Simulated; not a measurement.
Take a crystal in which Sn has been replaced by C on all its sites, with the cell rescaled by a rough guess (in some cases also distorted within its space group) and nothing relaxed:

```
CELL_PARAMETERS angstrom
0.00000 2.67117 2.67117
2.67117 0.00000 2.67117
2.67117 2.67117 0.00000
ATOMIC_POSITIONS crystal
C 0.00000 0.00000 0.00000
Se 0.50000 0.50000 0.50000
```

Theory: DFT PBE, scalar-relativistic, plane waves, PAW.

Settings: cutoff 420 eV, Γ-centred mesh 14×14×14 on the computed 2-atom cell, Gaussian smearing of 0.10 eV; no spin polarisation.

(1) What pressure does the cell carry?

(2) Is it a metal on this mesh?

(3) What is its energy against the elements in their standard states?

Results:

(1) The pressure is -18.4 GPa (positive in compression), so the cell would contract.

(2) Yes, a band crosses the Fermi level.

(3) +2.533 eV/atom at this unrelaxed geometry, with the elements in the same functional.

The bands overlap by little, and semilocal functionals make gaps too small, so the missing gap can be the functional's error and not a sign of a true metal.

Cost: 3 timed runs behind this (inputs of 2 to 4 atoms) needed 2.5 to 9.8 s of wall time each, on one thread (processor not recorded). For example: PBE single point, 3.8 s. The program was a development build.
